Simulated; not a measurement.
MnCl2 (Scacchite):

```
Mn Cl
1.0
     1.84300    1.06406    5.82333
    -1.84300    1.06406    5.82333
     0.00000   -2.12811    5.82333
Mn Cl
1 2
Direct
  0.00000 0.00000 0.00000
  0.75000 0.75000 0.75000
  0.25000 0.25000 0.25000
```

Base run:

| Property | Result |
| --- | --- |
| Program | unnamed code |
| Functional | PBE |
| Potentials or basis | built-in PAW |
| Cutoff | 420 eV (not typed: the program's choice for these potentials) |
| k mesh | 9 × 9 × 9 |
| Occupations | fermi-dirac, width 0.05 eV |
| Spin | no spin polarisation |

Its results: band gap on the k mesh none (metal or under the smearing width); pressure -11.3 GPa; largest force 1.754 eV/Å.

Problem. The run is repeated on the same cell with these changes: spin from no spin polarisation to collinear spin, ferromagnetic start. What comes out?

Solution. Band gap on the k mesh 1.73 eV, indirect (least direct gap 1.75 eV); pressure -0.6 GPa; net moment 5.00 μB per cell; site moments Mn +4.41; Cl +0.11 μB; largest force 0.531 eV/Å.

Caveats: the cell's inner coordinates are idealised or old, which leaves forces on the atoms; an odd number of electrons without spin polarisation forces a metal (some runs); a magnetic or distorted state may lie lower (some runs); semilocal functionals often make such compounds metallic where correlation or magnetic order opens a gap, which also shifts bond lengths (some runs); odd divisions of the mesh miss points on the zone boundary, where band edges often lie, so the gap on the mesh can be too wide (some runs); a cell with one magnetic atom can't hold antiferromagnetic order, which such compounds often take (some runs).

A k mesh can miss the band edges.

Run times: of two timed runs behind this (PBE single point; inputs of 3 atoms), the shorter took 4.4 s of wall time and the longer 11 s, on 2 threads of Arm Neoverse V1. Launch command: `dft run input.yaml --threads 2 --pin off --max-ram 5632MiB --backend cpu --events-out ev --progress --plain --runs-dir out`. The hosts were shared with other jobs. The program was a development build.
